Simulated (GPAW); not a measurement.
# EuMn2P2 (P-3m1) in GPAW: notebook, part 2 of 2

GPAW 26.7.0.

## Step 3: Equation of state, r2SCAN, collinear spin, ferromagnetic start

Input file run.py:

```python
from ase import Atoms
from ase.eos import EquationOfState
from ase.io import Trajectory
from ase.units import GPa
from ase.parallel import parprint
from gpaw import GPAW, PW

atoms = Atoms(['Eu', 'Mn', 'Mn', 'P', 'P'],
              cell=[[4.143, 0.0, 0.0],
                    [-2.0715, 3.5879432479, 0.0],
                    [0.0, 0.0, 7.034]],
              scaled_positions=[[0.0, 0.0, 0.0],
                                [0.6666666667, 0.3333333333, 0.38],
                                [0.3333333333, 0.6666666667, 0.62],
                                [0.6666666667, 0.3333333333, 0.74],
                                [0.3333333333, 0.6666666667, 0.26]],
              pbc=True)
atoms.set_initial_magnetic_moments([7.0, 4.0, 4.0, 0.0, 0.0])

traj = Trajectory('eos.traj', 'w')
volumes, energies = [], []
for x in [0.94, 0.96, 0.98, 1.0, 1.02, 1.04, 1.06]:
    a = atoms.copy()
    a.set_cell(atoms.cell * x**(1 / 3), scale_atoms=True)
    calc = GPAW(mode=PW(800),
                xc='MGGA_X_R2SCAN+MGGA_C_R2SCAN',
                kpts={'size': (5, 5, 3), 'gamma': True},
                occupations={'name': 'fermi-dirac', 'width': 0.05},
                nbands=52,
                convergence={'density': 1e-05, 'energy': 1e-05},
                maxiter=150,
                txt=f'eos-{x:.2f}.txt')
    a.calc = calc
    energies.append(a.get_potential_energy(force_consistent=True))
    volumes.append(a.get_volume())
    p = -a.get_stress()[:3].mean() / GPa
    calc.write(f'eos-{x:.2f}.gpw')
    traj.write(a)
    parprint(f'{x:.2f} {volumes[-1]:10.4f} A^3 {energies[-1]:14.6f} eV {p:9.3f} GPa', flush=True)

v0, e0, B = EquationOfState(volumes, energies, eos='birchmurnaghan').fit()
parprint(f'V0 = {v0:.4f} A^3, E0 = {e0:.6f} eV, B0 = {B / GPa:.2f} GPa')
```

Potentials or basis: GPAW PAW data sets (gpaw-data 1.2.1), pw.

Launch:

```bash
$ OMP_NUM_THREADS=1 mpirun -n 4 gpaw python run.py
```

Output:

```text
__  _  _
 | _ |_)|_||  |
 |__||  | ||/\| - 26.7.0

Input parameters:
  mode=PW(ecut=800.0),
  convergence={'density': 1e-05, 'energy': 1e-05},
  kpts=MonkhorstPack(size=(5, 5, 3), gamma=True),
  maxiter=150,
  nbands=52,
  occupations=Occupations(name='fermi-dirac', width=0.05),
  xc=XC(name='MGGA_X_R2SCAN+MGGA_C_R2SCAN')

Diagonalizing LCAO Hamiltonian
Converting LCAO to pw mode

             P
         Mn

             Mn
         P

       Eu

Atoms  # Å, Bohr magnetons
|   | symbol |         x |        y |        z |    initial magnetic moments |
|---|--------|-----------|----------|----------|-----------------------------|
| 0 |     Eu |  0.000000 | 0.000000 | 0.000000 | ( 0.0000,  0.0000,  7.0000) |
| 1 |     Mn |  2.029213 | 1.171566 | 2.618355 | ( 0.0000,  0.0000,  4.0000) |
| 2 |     Mn | -0.000000 | 2.343133 | 4.272053 | ( 0.0000,  0.0000,  4.0000) |
| 3 |      P |  2.029213 | 1.171566 | 5.098902 | ( 0.0000,  0.0000,  0.0000) |
| 4 |      P | -0.000000 | 2.343133 | 1.791506 | ( 0.0000,  0.0000,  0.0000) |

Unit cell  # Å
| periodic |         x |        y |        z |  lengths |     angles |
|----------|-----------|----------|----------|----------|------------|
|      yes |  4.058425 | 0.000000 | 0.000000 | 4.058425 |  90.000000 |
|      yes | -2.029213 | 3.514699 | 0.000000 | 4.058425 |  90.000000 |
|      yes |  0.000000 | 0.000000 | 6.890409 | 6.890409 | 120.000000 |

Number of symmetries: 12
Symmetry operations  # r_c * U_cc + t_c -> r_c
|    | kind |            matrix            |
|----|------|------------------------------|
|  0 |  σ   |  1, 1, 0,  0,-1, 0,  0, 0, 1 |
|  1 |  S6  |  1, 1, 0, -1, 0, 0,  0, 0,-1 |
|  2 |  E   |  1, 0, 0,  0, 1, 0,  0, 0, 1 |
|  3 |  C2  |  1, 0, 0, -1,-1, 0,  0, 0,-1 |
|  4 |  C2  |  0, 1, 0,  1, 0, 0,  0, 0,-1 |
|  5 |  C3  |  0, 1, 0, -1,-1, 0,  0, 0, 1 |
|  6 |  S6  |  0,-1, 0,  1, 1, 0,  0, 0,-1 |
|  7 |  σ   |  0,-1, 0, -1, 0, 0,  0, 0, 1 |
|  8 |  σ   | -1, 0, 0,  1, 1, 0,  0, 0, 1 |
|  9 |  i   | -1, 0, 0,  0,-1, 0,  0, 0,-1 |
| 10 |  C3  | -1,-1, 0,  1, 0, 0,  0, 0, 1 |
| 11 |  C2  | -1,-1, 0,  0, 1, 0,  0, 0,-1 |

BZ-sampling:
  Number of BZ points: 75
  Number of IBZ points: 12

  Monkhorst-Pack size: [5, 5, 3]
  Monkhorst-Pack shift: [0, 0, 0]

K-points  # in reciprocal-cell coordinates
|     |                                coordinates |     weight |
|-----|--------------------------------------------|------------|
|   0 | (  0.00000000,   0.00000000,   0.00000000) | 0.01333333 |
|   1 | (  0.00000000,   0.00000000,   0.33333333) | 0.02666667 |
|   2 | (  0.20000000,   0.00000000,  -0.33333333) | 0.08000000 |
|   3 | (  0.20000000,   0.00000000,   0.00000000) | 0.08000000 |
|   4 | (  0.20000000,   0.00000000,   0.33333333) | 0.08000000 |
|   5 | (  0.40000000,  -0.20000000,   0.00000000) | 0.08000000 |
|   6 | (  0.40000000,  -0.20000000,   0.33333333) | 0.16000000 |
|   7 | (  0.40000000,   0.00000000,  -0.33333333) | 0.08000000 |
|   8 | (  0.40000000,   0.00000000,   0.00000000) | 0.08000000 |
|   9 | (  0.40000000,   0.00000000,   0.33333333) | 0.08000000 |
| ... |                                            |            |
|  11 | (  0.40000000,   0.40000000,   0.33333333) | 0.16000000 |

Plane wave coefficients: 5143
Cutoff: 800.0 eV

Spin-components: 2 (collinear spins)
Bands:           52
Projectors:      30
Spin-degeneracy: 1
Datatype:        complex128

Parallelization:
  kpt:    4
  domain: 1
  band:   1

Density:
  Valence electrons: 57.0
  Components: 2
  Grid points: [27 27 45]
  Charge: 0.0  # |e|

Potential:
  Grid points: [27 27 45]

species:
  Eu:
    name:    Europium
    Z:       63.0
    valence: 17
    core:    46
    charge:  0.0  # [|e|]
    compensation charges:
      type: gauss
      rc: 0.35  # [Å]
      lmax: 2
    cutoffs:
      filter: 1.17  # [Å]
      core: 1.91  # [Å]
    projectors
    | kind |    occ | energy [eV] | rcut [Å] |
    |------|--------|-------------|----------|
    |   5s |  2.000 |     -44.666 |    1.164 |
    |   6s |  2.000 |      -3.623 |    1.164 |
    |   5p |  6.000 |     -23.775 |    1.164 |
    |   6p |  0.000 |      -1.197 |    1.164 |
    |   5d |  0.000 |      -1.557 |    1.164 |
    |   4f |  7.000 |      -2.712 |    1.164 |
    |    d |        |      25.654 |    1.164 |
    |    f |        |      24.500 |    1.164 |

    Using partial waves for Eu as LCAO basis

  Mn:
    name:    Manganese
    Z:       25.0
    valence: 15
    core:    10
    charge:  0.0  # [|e|]
    compensation charges:
      type: gauss
      rc: 0.38  # [Å]
      lmax: 2
    cutoffs:
      filter: 2.14  # [Å]
      core: 0.86  # [Å]
    projectors
    | kind |    occ | energy [eV] | rcut [Å] |
    |------|--------|-------------|----------|
    |   3s |  2.000 |     -85.859 |    1.275 |
    |   4s |  2.000 |      -5.106 |    1.275 |
    |   3p |  6.000 |     -54.597 |    1.281 |
    |   4p |  0.000 |      -1.371 |    1.281 |
    |   3d |  5.000 |      -6.771 |    1.138 |
    |    d |        |      20.441 |    1.138 |

    Using partial waves for Mn as LCAO basis

  P:
    name:    Phosphorus
    Z:       15.0
    valence: 5
    core:    10
    charge:  0.0  # [|e|]
    compensation charges:
      type: gauss
      rc: 0.30  # [Å]
      lmax: 2
    cutoffs:
      filter: 1.69  # [Å]
      core: 1.81  # [Å]
    projectors
    | kind |    occ | energy [eV] | rcut [Å] |
    |------|--------|-------------|----------|
    |   3s |  2.000 |     -13.968 |    0.953 |
    |   3p |  3.000 |      -5.506 |    0.953 |
    |    s |        |      13.244 |    0.953 |
    |    p |        |      21.705 |    0.953 |
    |    d |        |       0.000 |    0.953 |

    Using partial waves for P as LCAO basis

Reference energy: -376714.815075  # eV

eigensolver:
  PPCG
  Converge bands: occupied
  niter=2

density mixing:
  MSR1-Mixer
  Pratt-step length: 0.05
  Maximum mixing coefficient: 0.75
  Old densities: 10
  SVD Regularization: 0.005
  Good broyden scale: 1.0
  Trust region scale: 1.0
  Backstep threshold: 4.0
  History deletion threshold: 6.0
  Fourier metric: weight=20.0, sigma=0.015

occupation numbers:
  Fermi-Dirac:
    width: 0.0500  # eV

poisson solver:
  ecut: 6400.0  # eV

xc functional:
  name: MGGA_X_R2SCAN+MGGA_C_R2SCAN with 2 nearest neighbor stencil

convergence criteria:
- Maximum integral of absolute [dens]ity change: 1e-05 electrons / valence electron
- Maximum [total energy] change in last 3 cyles: 1e-05 eV / valence electron
- Maximum integral of absolute [eigenst]ate change: 4e-08 eV^2 / valence electron
maximum number of iterations: 150

SCF iterations
|iter     | |      energy | eigst |  dens |  magmom |
|---------|-|-------------|-------|-------|---------|
|iter:   1| |  -93.808828 | +0.76 |       | +15.0321|
|iter:   2| |  -79.435684 | +0.01 | -0.41 | +14.5230|
|iter:   3| |  -77.206492 | -1.36 | -0.94 | +14.5623|
|iter:   4| |  -75.554881 | -1.49 | -1.03 | +14.6690|
|iter:   5| |  -75.135320 | -1.76 | -1.12 | +14.7766|
|iter:   6| |  -76.529303 | -1.55 | -1.21 | +14.9809|
|iter:   7| |  -75.141268 | -1.38 | -0.76 | +14.9547|
|iter:   8| |  -75.680257 | -1.53 | -1.42 | +14.9972|
|iter:   9| |  -75.692536 | -2.55 | -1.46 | +15.0240|
|iter:  10| |  -75.430849 | -2.02 | -1.45 | +15.1707|
|iter:  11| |  -75.441571 | -2.52 | -1.74 | +15.2904|
|iter:  12| |  -75.454176 | -3.18 | -2.05 | +15.3858|
|iter:  13| |  -75.470018 | -3.04 | -2.18 | +15.5397|
|iter:  14| |  -75.471749 | -4.25 | -2.24 | +15.5367|
|iter:  15| |  -75.468472 | -4.09 | -2.20 | +15.5623|
|iter:  16| |  -75.515684 | -2.67 | -2.37 | +15.6269|
|iter:  17| |  -75.459792 | -2.86 | -1.61 | +15.6107|
|iter:  18| |  -75.466148 | -3.47 | -2.54 | +15.6297|
|iter:  19| |  -75.466313 | -4.63 | -3.22 | +15.6235|
|iter:  20| |  -75.466306c| -5.42 | -3.32 | +15.6251|
|iter:  21| |  -75.466346c| -5.95 | -3.64 | +15.6247|
|iter:  22| |  -75.466383c| -6.23 | -3.79 | +15.6239|
|iter:  23| |  -75.466396c| -7.09 | -4.31 | +15.6226|
|iter:  24| |  -75.466398c| -7.66c| -4.44 | +15.6224|
|iter:  25| |  -75.466399c| -7.53c| -4.56 | +15.6225|
|iter:  26| |  -75.466399c| -8.42c| -5.33c| +15.6224|

Converged in 26 steps
Energy contributions relative to reference atoms: (reference = -376714.815075)

Energy contributions:
  Kinetic:          49.764738
  Coulomb:         -40.902277
  Zero:             -0.111212
  External:          0.000000
  Xc:              -84.206158
  Entropy:          -0.022980
  Spinorbit:         0.000000
  ----------------------------
  Free energy:     -75.477889
  Extrapolated:    -75.466399

dipole moment: (-11.284119, -19.544668, -38.316434)  # |e|*Ang

Total magnetic moment: (0.000000, 0.000000, 15.622433)

Local magnetic moments
|        x |        y |         z |
|----------|----------|-----------|
| 0.000000 | 0.000000 |  6.582318 |  # Eu   0
| 0.000000 | 0.000000 |  3.961680 |  # Mn   1
| 0.000000 | 0.000000 |  3.961680 |  # Mn   2
| 0.000000 | 0.000000 | -0.036357 |  # P    3
| 0.000000 | 0.000000 | -0.036357 |  # P    4

Fermi level: 7.841
Eigenvalues  # (at kpt = [0.000, 0.000, 0.000])
| band index |      eig [eV] | occ [0-1] |      eig [eV] | occ [0-1] |
|------------|---------------|-----------|---------------|-----------|
|          0 |       -77.456 |     1.000 |       -71.792 |     1.000 |
|        ... |               |           |               |           |
|         19 |         3.101 |     1.000 |         5.200 |     1.000 |
|         20 |         3.997 |     1.000 |         8.144 |     0.002 |
|         21 |         3.999 |     1.000 |         8.147 |     0.002 |
|         22 |         4.704 |     1.000 |         9.275 |     0.000 |
|         23 |         4.806 |     1.000 |         9.760 |     0.000 |
|         24 |         4.807 |     1.000 |         9.760 |     0.000 |
|         25 |         6.954 |     1.000 |        10.126 |     0.000 |
|         26 |         7.075 |     1.000 |        10.484 |     0.000 |
|         27 |         7.075 |     1.000 |        10.502 |     0.000 |
|         28 |         7.170 |     1.000 |        10.503 |     0.000 |
|         29 |         7.170 |     1.000 |        11.055 |     0.000 |
|         30 |         7.354 |     1.000 |        11.055 |     0.000 |
|         31 |         7.415 |     1.000 |        11.252 |     0.000 |
|         32 |         7.415 |     1.000 |        11.616 |     0.000 |
|         33 |         7.462 |     0.999 |        11.617 |     0.000 |
|         34 |         8.829 |     0.000 |        13.110 |     0.000 |
|        ... |               |           |               |           |
|         51 |        19.887 |     0.000 |        19.901 |     0.000 |

No gap
No difference between direct/indirect transitions

Stress tensor  # eV/Ang^3
|         x |         y |         z |
|-----------|-----------|-----------|
| -0.014056 |  0.000000 |  0.000000 |
|  0.000000 | -0.014056 | -0.000000 |
|  0.000000 |  0.000000 | -0.019246 |

# Writing to eos-0.94.gpw (mode='')
```

Run time: 17 min. Hardware: 4 MPI ranks of Intel Xeon 6975P-C (Granite Rapids), shared host; peak memory 5.2 GiB.

Results:

```
Equilibrium volume                        : 20.48 Å³/atom (rough: see the caveat)
Bulk modulus at fixed shape and positions : 58 GPa (rough)
```

Energy against volume, from the lowest point:
```tsv
volume (Å³/atom)	energy (meV/atom)
19.657	6.38
20.075	1.52
20.494	0.00
20.912	1.53
21.330	5.92
21.748	12.89
22.167	22.18
```

Caveat: one-centre terms of the f shell are cut off; the cell was scaled at fixed shape and fractional positions, which overstates the stiffness of a crystal with free parameters, most of all of layers and chains; the PAW data sets were made with another functional, which shifts forces and pressure a little; spin-orbit coupling is left out, which moves the levels of the heavy elements; without U or exact exchange the f levels are misplaced, which can shift volumes. The state reached can hang on the start; a lower one may exist.

## Step 4: Band structure, LDA, collinear spin, ferromagnetic start

Input file run.py:

```python
from ase import Atoms
from ase.dft.bandgap import bandgap
from ase.io import write
from ase.units import GPa
from gpaw import GPAW, PW

atoms = Atoms(['Eu', 'Mn', 'Mn', 'P', 'P'],
              cell=[[4.143, 0.0, 0.0],
                    [-2.0715, 3.5879432479, 0.0],
                    [0.0, 0.0, 7.034]],
              scaled_positions=[[0.0, 0.0, 0.0],
                                [0.6666666667, 0.3333333333, 0.38],
                                [0.3333333333, 0.6666666667, 0.62],
                                [0.6666666667, 0.3333333333, 0.74],
                                [0.3333333333, 0.6666666667, 0.26]],
              pbc=True)
atoms.set_initial_magnetic_moments([7.0, 4.0, 4.0, 0.0, 0.0])

calc = GPAW(mode=PW(800),
            xc='LDA',
            kpts={'size': (5, 5, 3), 'gamma': True},
            occupations={'name': 'fermi-dirac', 'width': 0.05},
            nbands=52,
            convergence={'density': 1e-05, 'energy': 1e-05},
            maxiter=150,
            txt='gpaw.txt')
atoms.calc = calc
energy = atoms.get_potential_energy()
forces = atoms.get_forces()
stress = atoms.get_stress()
calc.write('gs.gpw')
write('result.traj', atoms)
print(f'Energy: {energy:.6f} eV')
print('Forces (eV/A):')
print(forces.round(4))
print('Stress (GPa):', (stress / GPa).round(3))
print('Moments:', calc.get_magnetic_moments().round(3))
print('Fermi level:', round(calc.get_fermi_level(), 4), 'eV')
print(f'Gap: {bandgap(calc)[0]:.4f} eV, direct: {bandgap(calc, direct=True)[0]:.4f} eV')

path = atoms.cell.bandpath('GMKGALHA,LM,KH', npoints=100, eps=1e-4)
bs_calc = calc.fixed_density(kpts=path, symmetry='off', nbands=76,
                             convergence={'bands': 'CBM+6.0', 'eigenstates': 1e-6}, txt='bands.txt')
bs = bs_calc.band_structure()
bs.write('bs.json')
print(f'Gap on the path: {bandgap(bs_calc)[0]:.4f} eV')
```

Potentials or basis: the program's PAW data sets (release 1.2.1) made for this functional, pw.

Launch:

```bash
$ OMP_NUM_THREADS=1 python run.py
```

Run time: 31 min. Hardware: 1 thread of Intel Xeon at 2.50GHz (Skylake/Cascade Lake), shared host; peak memory 2 GiB.

Results (log left out):

```
Free energy             : -45.4735 eV
Pressure                : -17.3 GPa
Largest force           : 1.595 eV/Å
Band gap along the path : none (metal or under the smearing width)
Net moment              : 12.74 μB per cell
Site moments            : Eu +6.49; Mn +2.85; P -0.08 μB
```

Forces in eV/Å, atoms in the order of the input:
```
Eu   0.000  0.000  0.000
Mn   0.000  0.000  0.358
Mn   0.000  0.000 -0.358
P    0.000  0.000 -1.595
P    0.000  0.000  1.595
```

Stress tensor (GPa, compression positive):
```
-16.94   0.00   0.00
  0.00 -16.94   0.00
  0.00   0.00 -17.91
```

Levels at the corners of the path, in eV from the Fermi level:
Spin up:
| point | band 32 | band 33 | band 34 | band 35 | band 36 | band 37 | band 38 | band 39 |
| --- | --- | --- | --- | --- | --- | --- | --- | --- |
| Γ | -0.33 | 0.08 | 0.08 | 1.37 | 1.48 | 1.61 | 1.61 | 2.18 |
| M | -0.40 | -0.39 | -0.36 | -0.19 | -0.13 | 0.32 | 2.12 | 3.98 |
| K | -0.41 | -0.41 | -0.36 | -0.29 | -0.29 | 0.60 | 3.37 | 3.73 |
| Γ | -0.33 | 0.08 | 0.08 | 1.37 | 1.48 | 1.61 | 1.61 | 2.18 |
| A | -0.32 | -0.25 | 0.11 | 0.11 | 1.14 | 1.14 | 2.32 | 2.74 |
| L | -0.43 | -0.40 | -0.35 | -0.34 | 0.57 | 0.98 | 1.51 | 3.36 |
| H | -0.42 | -0.40 | -0.35 | -0.15 | -0.15 | 0.20 | 2.91 | 2.91 |
| A | -0.32 | -0.25 | 0.11 | 0.11 | 1.14 | 1.14 | 2.32 | 2.74 |
| L | -0.43 | -0.40 | -0.35 | -0.34 | 0.57 | 0.98 | 1.51 | 3.36 |
| M | -0.40 | -0.39 | -0.36 | -0.19 | -0.13 | 0.32 | 2.12 | 3.98 |
| K | -0.41 | -0.41 | -0.36 | -0.29 | -0.29 | 0.60 | 3.37 | 3.73 |
| H | -0.42 | -0.40 | -0.35 | -0.15 | -0.15 | 0.20 | 2.91 | 2.91 |
Spin down:
| point | band 19 | band 20 | band 21 | band 22 | band 23 | band 24 | band 25 | band 26 |
| --- | --- | --- | --- | --- | --- | --- | --- | --- |
| Γ | -2.24 | -2.16 | -0.20 | -0.20 | 0.99 | 1.12 | 1.12 | 1.78 |
| M | -2.38 | -2.00 | -0.65 | -0.11 | 0.04 | 0.67 | 0.72 | 1.05 |
| K | -2.35 | -2.35 | -0.48 | -0.04 | 0.39 | 0.39 | 0.92 | 0.92 |
| Γ | -2.24 | -2.16 | -0.20 | -0.20 | 0.99 | 1.12 | 1.12 | 1.78 |
| A | -2.02 | -2.02 | 0.03 | 0.03 | 0.82 | 0.82 | 1.03 | 1.29 |
| L | -2.25 | -2.12 | -0.17 | -0.15 | -0.12 | 0.37 | 0.95 | 1.00 |
| H | -2.39 | -2.39 | -0.38 | 0.02 | 0.12 | 0.12 | 0.81 | 1.22 |
| A | -2.02 | -2.02 | 0.03 | 0.03 | 0.82 | 0.82 | 1.03 | 1.29 |
| L | -2.25 | -2.12 | -0.17 | -0.15 | -0.12 | 0.37 | 0.95 | 1.00 |
| M | -2.38 | -2.00 | -0.65 | -0.11 | 0.04 | 0.67 | 0.72 | 1.05 |
| K | -2.35 | -2.35 | -0.48 | -0.04 | 0.39 | 0.39 | 0.92 | 0.92 |
| H | -2.39 | -2.39 | -0.38 | 0.02 | 0.12 | 0.12 | 0.81 | 1.22 |

Caveat: one-centre terms of the f shell are cut off; spin-orbit coupling is left out, which moves the levels of the heavy elements; without U or exact exchange the f levels are misplaced, which can shift volumes; only a ferromagnetic start was run, and an antiferromagnetic order may lie lower in energy; forces of over 1 eV/Å show positions far from the minimum, so gaps and moduli don't describe the material at rest. The state reached can hang on the start; a lower one may exist.

## Step 5: How close it comes

Step 4. Measured gap of EuMn2P2: 0.2 eV (from transport; “Magnetic phase crossover in strongly correlated EuMn2P2”, 2022, arxiv:2209.01707). This calculation gives 0.00 eV (-0.20 eV). Spin-orbit coupling on Eu is left out. The value is that of LDA, without temperature or zero-point motion. Semilocal functionals fall short of measured gaps as a rule. The run's magnetic order (collinear spin, ferromagnetic start) needn't be the measured crystal's.
